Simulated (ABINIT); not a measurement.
# MnNi3 (Pm-3m) in ABINIT: notebook, part 2 of 2

ABINIT 10.8.3 (patched build). The steps go on from the part before.

### 4 Single point, PBEsol, collinear spin, ferromagnetic start

The input, run.abi:

```
# Pseudopotentials
pp_dirpath "./"
pseudos "Ni.GGA_PBE-JTH.xml, Mn.GGA_PBE-JTH.xml"

# Structure
acell 3.593 3.593 3.593 Angstrom
rprim
     1.0000000000     0.0000000000     0.0000000000
     0.0000000000     1.0000000000     0.0000000000
     0.0000000000     0.0000000000     1.0000000000
ntypat 2
znucl 28 25
natom 4
typat 1 1 1 2
xred
     0.5000000000     0.5000000000     0.0000000000
     0.5000000000     0.0000000000     0.5000000000
     0.0000000000     0.5000000000     0.5000000000
     0.0000000000     0.0000000000     0.0000000000

# Plane-wave basis
ecut 1115.666836 eV
pawecutdg 63.0
pawxcdev 0

# k points
kptopt 1
ngkpt 5 5 5
nshiftk 1
shiftk 0.0 0.0 0.0

# Exchange and correlation
ixc -116133

# Bands and occupations
nband 44
occopt 3
tsmear 0.05 eV

# Spin
nsppol 2
spinat
     0.0000000000     0.0000000000     1.0000000000
     0.0000000000     0.0000000000     1.0000000000
     0.0000000000     0.0000000000     1.0000000000
     0.0000000000     0.0000000000     4.0000000000

# SCF cycle
nstep 100
tolvrs 1.0e-9

# Output
iomode 3
prtwf 0
prtden 0
prteig 0
prtebands 0
enunit 1
```

Potentials or basis: JTH PAW PBE v2.0.

On the command line:

```console
$ abinit run.abi > log 2>&1
```

run.abo:

```text
.Version 10.8.3 of ABINIT
 Symmetries : space group Pm -3 m (#221); Bravais cP (primitive cubic)
================================================================================
 Values of the parameters that define the memory need of the present run
     intxc =       0    ionmov =       0      iscf =      17    lmnmax =      18
     lnmax =       6     mgfft =      40  mpssoang =       3    mqgrid =    3001
     natom =       4  nloc_mem =       2    nspden =       2   nspinor =       1
    nsppol =       2      nsym =      48    n1xccc =       1    ntypat =       2
    occopt =       3   xclevel =       2
       mpw =        3950          nfft =       64000          nkpt =          10
 PAW method is used; the additional fine FFT grid is defined by:
   mgfftf=        50    nfftf =    125000
================================================================================
================================================================================

--------------------------------------------------------------------------------
------------- Echo of variables that govern the present computation ------------
--------------------------------------------------------------------------------
 -outvars: echo values of preprocessed input variables --------
            acell      6.7897859704E+00  6.7897859704E+00  6.7897859704E+00 Bohr
              amu      5.86900000E+01  5.49380500E+01
             ecut      4.10000000E+01 Hartree
           enunit           1
              ixc     -116133
         kptrlatt        5    0    0      0    5    0      0    0    5
          kptrlen      3.39489299E+01
            natom           4
            nband          44
            ngfft          40      40      40
          ngfftdg          50      50      50
             nkpt          10
           nspden           2
           nsppol           2
            nstep         100
             nsym          48
           ntypat           2
           occopt           3
        pawecutdg      6.30000000E+01 Hartree
         pawxcdev           0
           prtden           0
        prtebands           0
           prteig           0
            prtwf           0
          spgroup         221
           spinat      0.0000000000E+00  0.0000000000E+00  1.0000000000E+00
                       0.0000000000E+00  0.0000000000E+00  1.0000000000E+00
                       0.0000000000E+00  0.0000000000E+00  1.0000000000E+00
                       0.0000000000E+00  0.0000000000E+00  4.0000000000E+00
           tolvrs      1.00000000E-09
           tsmear      1.83746611E-03 Hartree
            typat      1  1  1  2
           useylm           1
           xangst      1.7965000000E+00  1.7965000000E+00  0.0000000000E+00
                       1.7965000000E+00  0.0000000000E+00  1.7965000000E+00
                       0.0000000000E+00  1.7965000000E+00  1.7965000000E+00
                       0.0000000000E+00  0.0000000000E+00  0.0000000000E+00
            xcart      3.3948929852E+00  3.3948929852E+00  0.0000000000E+00
                       3.3948929852E+00  0.0000000000E+00  3.3948929852E+00
                       0.0000000000E+00  3.3948929852E+00  3.3948929852E+00
                       0.0000000000E+00  0.0000000000E+00  0.0000000000E+00
             xred      5.0000000000E-01  5.0000000000E-01  0.0000000000E+00
                       5.0000000000E-01  0.0000000000E+00  5.0000000000E-01
                       0.0000000000E+00  5.0000000000E-01  5.0000000000E-01
                       0.0000000000E+00  0.0000000000E+00  0.0000000000E+00
            znucl       28.00000   25.00000

================================================================================

 chkinp: Checking input parameters for consistency.

================================================================================
== DATASET  1 ==================================================================

[... 156 lines left out ...]
    2      1.79650000000000     0.00000000000000     1.79650000000000
    3      0.00000000000000     1.79650000000000     1.79650000000000
    4      0.00000000000000     0.00000000000000     0.00000000000000

 cartesian forces (hartree/bohr) at end:
    1     -0.00000000000000    -0.00000000000000    -0.00000000000000
    2     -0.00000000000000    -0.00000000000000    -0.00000000000000
    3     -0.00000000000000    -0.00000000000000    -0.00000000000000
    4     -0.00000000000000    -0.00000000000000    -0.00000000000000
 frms,max,avg= 0.0000000E+00 0.0000000E+00   0.000E+00  0.000E+00  0.000E+00 h/b

 cartesian forces (eV/Angstrom) at end:
    1     -0.00000000000000    -0.00000000000000    -0.00000000000000
    2     -0.00000000000000    -0.00000000000000    -0.00000000000000
    3     -0.00000000000000    -0.00000000000000    -0.00000000000000
    4     -0.00000000000000    -0.00000000000000    -0.00000000000000
 frms,max,avg= 0.0000000E+00 0.0000000E+00   0.000E+00  0.000E+00  0.000E+00 e/A
 length scales=  6.789785970387  6.789785970387  6.789785970387 bohr
              =  3.593000000000  3.593000000000  3.593000000000 angstroms
 Fermi (or HOMO) energy (eV) =  10.14454   Average Vxc (eV)= -13.04243
 Eigenvalues (   eV  ) for nkpt=  10  k points, SPIN UP:
 kpt#   1, nband= 44, wtk=  0.00800, kpt=  0.0000  0.0000  0.0000 (reduced coord)
 -93.02109  -92.99567  -92.99567  -70.09042  -53.59230  -53.59230  -53.59230  -53.51936
 -53.51936  -53.51936  -53.47501  -53.47501  -53.47501  -38.94585  -38.94585  -38.94585
   1.43173    5.41663    5.41663    5.95406    6.12960    6.12960    6.12960    7.93442
   7.93442    7.93442    9.04560    9.04560    9.53761    9.69174    9.69174    9.69174
   9.91036    9.91036   10.25256   10.25256   10.25256   12.50984   12.50984   12.50984
  19.03140   19.03140   19.53706   23.85507
 prteigrs : prtvol=0 or 1, do not print more k-points.

 Eigenvalues (   eV  ) for nkpt=  10  k points, SPIN DOWN:
 kpt#   1, nband= 44, wtk=  0.00800, kpt=  0.0000  0.0000  0.0000 (reduced coord)
 -92.23025  -92.20401  -92.20401  -66.55648  -52.82338  -52.82338  -52.82338  -52.76641
 -52.76641  -52.76641  -52.68931  -52.68931  -52.68931  -35.48613  -35.48613  -35.48613
   1.58402    6.28598    6.34524    6.34524    6.99955    6.99955    6.99955    8.84928
   8.84928    8.84928    9.78216    9.78216   10.33317   10.58395   10.58395   10.58395
  12.08416   12.08416   12.60999   12.60999   12.60999   12.66942   12.66942   12.66942
  19.93606   19.93606   20.14708   23.87940
 prteigrs : prtvol=0 or 1, do not print more k-points.

--- !EnergyTerms
iteration_state     : {dtset: 1, }
comment             : Components of total free energy in Hartree
kinetic             :  9.93550235850058E+01
hartree             :  1.44938999920289E+02
xc                  : -2.34623317944256E+01
Ewald energy        : -4.02984117999445E+02
psp_core            :  2.11216357877477E+01
local_psp           : -4.30337895620116E+02
PAW spherical_terms : -2.56905930480521E+01
internal            : -6.17059279168996E+02
'-kT*entropy'       : -1.33342214859177E-03
total_energy        : -6.17060612591145E+02
total_energy_eV     : -1.67910746663993E+04
...

--- !EnergyTermsDC
iteration_state     : {dtset: 1, }
comment             : '"Double-counting" decomposition of free energy'
band_energy         : -5.79980022986519E+01
Ewald energy        : -4.02984117999445E+02
psp_core            :  2.11216357877477E+01
xc_dc               : -1.37723888049546E+02
PAW spherical_terms : -3.94749052971801E+01
internal            : -6.17059277857075E+02
'-kT*entropy'       : -1.33342214859177E-03
total_energy_dc     : -6.17060611279224E+02
total_energy_dc_eV  : -1.67910746307001E+04
...

--- !EnergyTermsWithPAWCore
iteration_state     : {dtset: 1, }
comment             : 'Components of total free energy, including PAW core contributions'
Total energy        : -5.71610211062704E+03
Total energy DC     : -5.71610210931512E+03
Total energy (eV)   : -1.55543062353740E+05
Total energy DC (eV): -1.55543062318041E+05
...

 Cartesian components of stress tensor (hartree/bohr^3)
  sigma(1 1)=  3.93237114E-04  sigma(3 2)=  0.00000000E+00
  sigma(2 2)=  3.93237114E-04  sigma(3 1)=  0.00000000E+00
  sigma(3 3)=  3.93237114E-04  sigma(2 1)=  0.00000000E+00

-Cartesian components of stress tensor (GPa)         [Pressure= -1.1569E+01 GPa]
- sigma(1 1)=  1.15694353E+01  sigma(3 2)=  0.00000000E+00
- sigma(2 2)=  1.15694353E+01  sigma(3 1)=  0.00000000E+00
- sigma(3 3)=  1.15694353E+01  sigma(2 1)=  0.00000000E+00

== END DATASET(S) ==============================================================
================================================================================

 -outvars: echo values of variables after computation  --------
            acell      6.7897859704E+00  6.7897859704E+00  6.7897859704E+00 Bohr
           etotal     -6.1706061128E+02
            fcart     -0.0000000000E+00 -0.0000000000E+00 -0.0000000000E+00
                      -0.0000000000E+00 -0.0000000000E+00 -0.0000000000E+00
                      -0.0000000000E+00 -0.0000000000E+00 -0.0000000000E+00
                      -0.0000000000E+00 -0.0000000000E+00 -0.0000000000E+00
           strten      3.9323711446E-04  3.9323711446E-04  3.9323711446E-04
                       0.0000000000E+00  0.0000000000E+00  0.0000000000E+00
           xangst      1.7965000000E+00  1.7965000000E+00  0.0000000000E+00
                       1.7965000000E+00  0.0000000000E+00  1.7965000000E+00
                       0.0000000000E+00  1.7965000000E+00  1.7965000000E+00
                       0.0000000000E+00  0.0000000000E+00  0.0000000000E+00
             xred      5.0000000000E-01  5.0000000000E-01  0.0000000000E+00
                       5.0000000000E-01  0.0000000000E+00  5.0000000000E-01
                       0.0000000000E+00  5.0000000000E-01  5.0000000000E-01
                       0.0000000000E+00  0.0000000000E+00  0.0000000000E+00
 Calculation completed.
```

Results:

- Free energy: -16791.0746 eV
- Pressure: -11.6 GPa
- Band gap on the k mesh: none (metal or under the smearing width)
- Net moment: 5.01 μB per cell
- Site moments: Ni +0.63; Mn +3.18 μB
- Valence electrons inside the program's atomic spheres: Ni 15.82; Mn 13.16

Caveat: small starting moments can end in a higher magnetic state in this program; the PAW data sets were made with another functional, which shifts forces and pressure a little.

### 5 The runs side by side

| potentials or basis | cutoff (eV) | fine-grid cutoff | gap on the mesh (eV) | pressure (GPa) | moment (μB) |
| --- | --- | --- | --- | --- | --- |
| PseudoDojo NC SR PBEsol v0.4.1 standard | 1333 | - | none | -11.9 | 5.11 |
| PseudoDojo NC SR PBEsol v0.4 stringent | 1769 | - | none | -12.4 | 5.03 |
| JTH PAW PBE v2.0 | 1116 | 1714.32 eV | none | -11.6 | 5.01 |

Alike in all rows: task single point; level PBEsol; spin collinear, ferromagnetic start; cell as given; k mesh 5 × 5 × 5; smearing fermi-dirac 0.05 eV.

Caveats: small starting moments can end in a higher magnetic state in this program; the PAW data sets were made with another functional, which shifts forces and pressure a little (some runs).

Total energies depend on the potentials used, so only differences within one code and one set of settings carry meaning.
